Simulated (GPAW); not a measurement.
Input of a GPAW 26.7.0 run:

The input run.py:

```python
from ase.dft.bandgap import bandgap
from ase.io import read, write
from ase.units import GPa
from gpaw import GPAW, PW, setup_paths

setup_paths.insert(0, '.')

atoms = read('CrB2.cif')
atoms.set_initial_magnetic_moments([4.0, 0.0, 0.0])

calc = GPAW(mode=PW(600),
            xc='PBEsol',
            kpts={'size': (8, 8, 7), 'gamma': True},
            occupations={'name': 'fermi-dirac', 'width': 0.05},
            nbands=16,
            maxiter=120,
            txt='gpaw.txt')
atoms.calc = calc
energy = atoms.get_potential_energy()
forces = atoms.get_forces()
stress = atoms.get_stress()
calc.write('gs.gpw')
write('result.traj', atoms)
print(f'Energy: {energy:.6f} eV')
print('Forces (eV/A):')
print(forces.round(4))
print('Stress (GPa):', (stress / GPa).round(3))
print('Moments:', calc.get_magnetic_moments().round(3))
print('Fermi level:', round(calc.get_fermi_level(), 4), 'eV')
print(f'Gap: {bandgap(calc)[0]:.4f} eV, direct: {bandgap(calc, direct=True)[0]:.4f} eV')
```

CrB2.cif

```cif
data_CrB2
_cell_length_a 2.97000000
_cell_length_b 2.97000000
_cell_length_c 3.07000000
_cell_angle_alpha 90.00000000
_cell_angle_beta 90.00000000
_cell_angle_gamma 120.00000000
_space_group_name_H-M_alt 'P6/mmm'
_space_group_name_Hall '-P 6 2'
_space_group_IT_number 191
loop_
_space_group_symop_operation_xyz
'x,y,z'
'-x,-y,-z'
'x-y,x,z'
'-x+y,-x,-z'
'-y,x-y,z'
'y,-x+y,-z'
'-x,-y,z'
'x,y,-z'
'-x+y,-x,z'
'x-y,x,-z'
'y,-x+y,z'
'-y,x-y,-z'
'-y,-x,-z'
'y,x,z'
'-x,-x+y,-z'
'x,x-y,z'
'-x+y,y,-z'
'x-y,-y,z'
'y,x,-z'
'-y,-x,z'
'x,x-y,-z'
'-x,-x+y,z'
'x-y,-y,-z'
'-x+y,y,z'
loop_
_atom_site_label
_atom_site_type_symbol
_atom_site_symmetry_multiplicity
_atom_site_Wyckoff_symbol
_atom_site_fract_x
_atom_site_fract_y
_atom_site_fract_z
_atom_site_occupancy
Cr1 Cr 1 a 0.0000000000 0.0000000000 0.0000000000 1
B1 B 2 d 0.6666666667 0.3333333333 0.5000000000 1
```

Potentials or basis: PAW data sets generated in the run's folder for this functional, pw.

Command:

```sh
$ gpaw-setup -f PBEsol B Cr
$ OMP_NUM_THREADS=1 python run.py
```

Task: Estimate the band gap on the k mesh.

Result: None (metal or under the smearing width).

Task: Estimate the site moments.

Result: Cr +1.15; B -0.01 μB.

Task: Estimate the pressure.

Result: -9.8 GPa.

Task: Predict the net moment.

Result: 1.17 μB per cell.

Stress tensor (GPa, compression positive):
```
 -8.07   0.00   0.00
  0.00  -8.07   0.00
  0.00   0.00 -13.20
```

Caveat: the cutoff is short for stress and forces, so pressures can be off by a GPa or more; the moment fell far below its start of 4 μB, so a state of higher moment may lie lower in energy; a cell with one magnetic atom can't hold antiferromagnetic order, which such compounds often take.

Time and hardware: a run of the PBEsol single point behind this (3 atoms in its input) took 19 s on one thread of Intel Xeon 6975P-C (Granite Rapids). The host was shared with other jobs.
